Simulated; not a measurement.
# TlBi2: the cost of one run

Computed with an electronic-structure code (DFT r²SCAN, scalar-relativistic, plane waves, PAW, unless a step's input says otherwise).

2 further runs of the same task are left out: 1 that didn't finish, 1 set aside as unsound or not needed. Runs told in other sessions of the task aren't counted.

## Step 1: The system as given

The structure is hexagonal, space group P6/mmm (No. 191). The conventional cell has a = 5.682 Å, b = 5.682 Å, c = 3.428 Å, α = 90.00°, β = 90.00°, γ = 120.00°. Bi (site symmetry -6m2) has 5 Bi at 3.28 to 3.43 Å and 6 Tl at 3.70 Å in its first shell of neighbours. Tl (site symmetry 6/mmm) has 2 Tl at 3.43 Å and 12 Bi at 3.70 Å in its first shell of neighbours.

As a file:

```
CELL_PARAMETERS angstrom
5.68215 0.00000 0.00000
-2.84108 4.92089 0.00000
0.00000 0.00000 3.42795
ATOMIC_POSITIONS crystal
Bi 0.66667 0.33333 0.50000
Bi 0.33333 0.66667 0.50000
Tl 0.00000 0.00000 0.00000
```

This cell comes from an earlier session at r²SCAN: 31.950 Å³/atom at 0.01 GPa, on a 8×8×10 mesh.

The changes: atom 1 (Bi) moved 0.02 Å along x; strain e6 = +0.03, atoms carried along; all atoms moved at random (σ = 0.06 Å), cell strained at random (1 %).

## Step 2: Atom 1 (Bi) moved 0.02 Å along x

Contents of input.yaml:

```yaml
crystal:
  lattice:
    - [5.6821527951, 0.0, 0.0]
    - [-2.8410763976, 4.9208886687, 0.0]
    - [0.0, 0.0, 3.4279529197]
  atoms:
    - { symbol: Bi, position: [0.6701864594, 0.3333333333, 0.5] }
    - { symbol: Bi, position: [0.3333333333, 0.6666666667, 0.5] }
    - { symbol: Tl, position: [0.0, 0.0, 0.0] }
basis:
  ecutwfc: 500
  ecutrho_ratio: 4
kpoints:
  mp_grid: { grid: [8, 8, 10] }
hamiltonian:
  xc: r2scan
scf:
  occupations: { method: gaussian, width: 0.05 }
output:
  forces: true
  stress: true
  eigenvalues: true
  write_density: true
  write_potential: true
  elf: true
  volumetric_format: npy
```

Launch:

```sh
dft run input.yaml --threads 4 --pin off --max-ram 7168MiB --backend cpu --events-out ev --progress --plain --runs-dir out
```

Q: Estimate wall time and peak memory on 4 threads of Arm Neoverse V2, shared host.

About 35 s, with a peak of 0.88 GiB.
